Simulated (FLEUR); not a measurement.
Crystal: LaBi.

```
CELL_PARAMETERS angstrom
0.00000 3.28250 3.28250
3.28250 0.00000 3.28250
3.28250 3.28250 0.00000
ATOMIC_POSITIONS crystal
Bi 0.50000 0.50000 0.50000
La 0.00000 0.00000 0.00000
```

```yaml
Program: FLEUR MaX-R8.1 (later development tree)
Task: single point
Functional: PBE
Potentials_or_basis: all-electron
Basis: FLAPW
Kmax: 4.1 1/bohr
k_mesh: 7 × 7 × 7
Occupations: fermi-dirac, width 0.05 eV
Spin: no spin polarisation
Gmax: 12.7 1/bohr
Muffin-tin_radii: Bi 2.66, La 2.66 bohr
lmax: Bi 11, La 11
Local_orbitals_a_species: Bi 5, La 5
Max_iterations: 60
Mixing_factor: 0.05
Mixer: Anderson
Mixer_history: 15
Density_convergence: 1e-05 me/bohr^3
```

On this cell: largest force zero by symmetry; band gap on the k mesh none (metal or under the smearing width).

The same run follows on a disturbed copy (atoms moved at random, drawn with an rms of 0.05 Å):

```xyz
2
Lattice="0.0000 3.2825 3.2825 3.2825 0.0000 3.2825 3.2825 3.2825 0.0000" Properties=species:S:1:pos:R:3 pbc="T T T"
Bi    3.2264    3.2087    3.2929
La    0.0027    0.0030    0.0284
```

What does the disturbed cell give?

The energy (extrapolated to zero smearing) moves by +9.0 meV/atom; largest force 0.370 eV/Å; band gap on the k mesh none (metal or under the smearing width).

Forces on the atoms (eV/Å):
```
Bi   0.221  0.289  0.067
La  -0.221 -0.289 -0.067
```

Caveats: spin-orbit coupling is left out, which moves the levels of the heavy elements.

Of two timed runs behind this (PBE single point; inputs of 2 atoms), the shorter took 75 s of wall time and the longer 31 min, on one thread of Arm Neoverse V1. Launch command: `inpgen -f crystal.txt -profile fastHighL; fleur_MPI`. The hosts were shared, so the times are rough.
